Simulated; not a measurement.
The system is TaRu.

```xyz
2
Lattice="3.1870 0.0000 0.0000 0.0000 3.1870 0.0000 0.0000 0.0000 3.1870" Properties=species:S:1:pos:R:3 pbc="T T T"
Ta    1.5935    1.5935    1.5935
Ru    0.0000    0.0000    0.0000
```

Base run:

```yaml
Program: an electronic-structure code
Functional: PBEsol
Potentials_or_basis: all-electron LAPW, scalar-relativistic
Cutoff: 271 eV
Density_cutoff: 1083 eV
Basis_error_allowed: 0.001 eV/atom
k_mesh: 8 × 8 × 8
Occupations: fermi-dirac, width 0.05 eV
Spin: no spin polarisation
```

Its results: pressure -10.6 GPa.

Question: After a change of settings the same cell gave: pressure -0.9 GPa. Which change was it?
A. k mesh from 8 × 8 × 8 to 6 × 6 × 6
B. potentials or basis from all-electron LAPW, scalar-relativistic to all-electron LAPW, non-relativistic
C. potentials or basis from all-electron LAPW, scalar-relativistic to all-electron LAPW, inner shells corrected to Dirac's equation
D. functional from PBEsol to LDA

Answer: B.

Caveats: relativity is left out, which matters for the heavier elements (some runs).

Not every run made on this cell is shown here.

Run times: 6 timed runs behind this (inputs of 2 atoms) needed 20 to 62 s of wall time each (median 37 s), on one thread of Arm Neoverse V1 or Intel Xeon at 2.5 GHz (Skylake/Cascade Lake). The hosts were shared, so the times are rough. The program was a development build.
